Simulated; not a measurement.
A plane-wave DFT run (scalar-relativistic PAW potentials unless the input names others): input and command.

```yaml
crystal:
  lattice:
    - [0.0, 0.0, -4.3375395738]
    - [-4.1224995964, -2.3801262518, 0.0]
    - [0.0, 4.7602525035, 0.0]
  atoms:
    - { symbol: Ru, position: [0.75, 0.6666666667, 0.6666666667] }
    - { symbol: Os, position: [0.75, 1.0, 0.3333333333] }
    - { symbol: Os, position: [0.75, 0.3333333333, 1.0] }
    - { symbol: Os, position: [0.25, 0.3333919661, 0.3333919661] }
    - { symbol: Os, position: [0.25, 0.6666666667, -5.86327e-05] }
    - { symbol: Os, position: [0.25, -5.86327e-05, 0.6666666667] }
basis:
  ecutwfc: 420
kpoints:
  mp_grid: { grid: [8, 12, 12] }
hamiltonian:
  xc: pbe
scf:
  occupations: { method: gaussian, width: 1.0 }
  max_iter: 80
output:
  forces: true
  eigenvalues: true
  stress: true
```

```bash
dft run input.yaml --threads 1 --pin off --max-ram 2560MiB --backend cpu --events-out ev --progress --plain --runs-dir out
```

Abridged log:
```
Basis set: ecut = 420 eV, 1665 PW (Γ), exchange–correlation on 60×64×64 points (8 copies of the dense FFT grid, shifted against one another)
Bands: 62, of which v1, the nominal top of the filled ones, is band 48 counted from 1 (47 counted from 0)
Symmetry: 12 space group operations
k-points: 95 of 1152 (time reversal used)
SCF iter   1: F=—  HF=-62802.492488 eV  |F-HF|=—  |Δ(HF+E_count)|=         —  Δρ=8.41e-3  dr2=2.53e-2  ethr=1.77e-3  ⟨swp⟩=4.9  Hψ=18317  notcnv=0
SCF iter   2: F=—  HF=-62802.503212 eV  |F-HF|=—  |Δ(HF+E_count)|=   1.07e-2  Δρ=4.84e-3  dr2=7.84e-3  ethr=2.63e-5  ⟨swp⟩=2.2  Hψ=9659  notcnv=0
SCF iter   3: F=—  HF=-62802.508115 eV  |F-HF|=—  |Δ(HF+E_count)|=   4.90e-3  Δρ=4.10e-4  dr2=9.38e-5  ethr=8.16e-6  ⟨swp⟩=2.3  Hψ=7664  notcnv=0
SCF iter   4: F=—  HF=-62802.508193 eV  |F-HF|=—  |Δ(HF+E_count)|=   7.89e-5  Δρ=6.93e-5  dr2=5.88e-6  ethr=9.77e-8  ⟨swp⟩=2.0  Hψ=9842  notcnv=0
SCF iter   5: F=—  HF=-62802.508193 eV  |F-HF|=—  |Δ(HF+E_count)|=   6.39e-7  Δρ=2.28e-5  dr2=6.81e-7  ethr=6.13e-9  ⟨swp⟩=2.3  Hψ=8588  notcnv=0
SCF iter   6: F=-62802.508193 eV  HF=-62802.508193 eV  |F-HF|=6.67e-9  |Δ(HF+E_count)|=   9.74e-8  Δρ=4.53e-6  dr2=1.52e-8  ethr=1.04e-10  ⟨swp⟩=6.7  Hψ=20297  notcnv=0
SCF 1 converged in 6 iterations: F = -62802.508193 eV  dr2 = 1.52e-8
SCF converged after 6 iterations
Free energy (F): -62802.508193 eV
Harris-Foulkes:  -62802.508193 eV  (|F-HF|=6.67e-9)
Internal energy: -62800.297155 eV  (E = F + TS)
E sigma→0 (E₀):  -62801.402674 eV
Entropy (-TS):   -2.211038 eV (-368.506 meV/atom)
Fermi energy:    25.057049 eV
--- Forces (eV/Å), atoms counted from 1 ---
  atom   1  Ru     0.00000000     0.00000000     0.00000000
  atom   2  Os     0.00000000     0.00000000     0.00000000
  atom   3  Os     0.00000000     0.00000000     0.00000000
  atom   4  Os    -0.01007393     0.00581618     0.00000000
  atom   5  Os     0.00000000    -0.01163237     0.00000000
  atom   6  Os     0.01007393     0.00581618     0.00000000
--- Stress (GPa, compression-positive) ---
        2.514266       0.000000       0.000000
        0.000000       2.514266       0.000000
        0.000000       0.000000       4.853573
  P = ⅓ Tr σ = 3.2940 GPa (32.940 kbar)
```

What is wrong with this input?

The fault is a smearing of electronvolts (scf.occupations: {"method": "gaussian", "width": 0.1} → {"method": "gaussian", "width": 1.0}, the first being the value of the sound run). Setting it back cures it. The run converged all the same, with an energy at zero smearing 12.94 meV/atom above the reference's, pressure 3.29 GPa, largest force 0.012 eV/Å, no gap on the mesh, so convergence alone doesn't show that an input is right. A reference run on usual settings, whose relaxation ended at this geometry, converged, and the end of its own relaxation has pressure 0.00 GPa, largest force 0.002 eV/Å, no gap on the mesh.

Time: 30 s on 1 thread of Intel(R) Xeon(R) Platinum 8488C (Sapphire Rapids) (shared host), peak memory 0.64 GiB.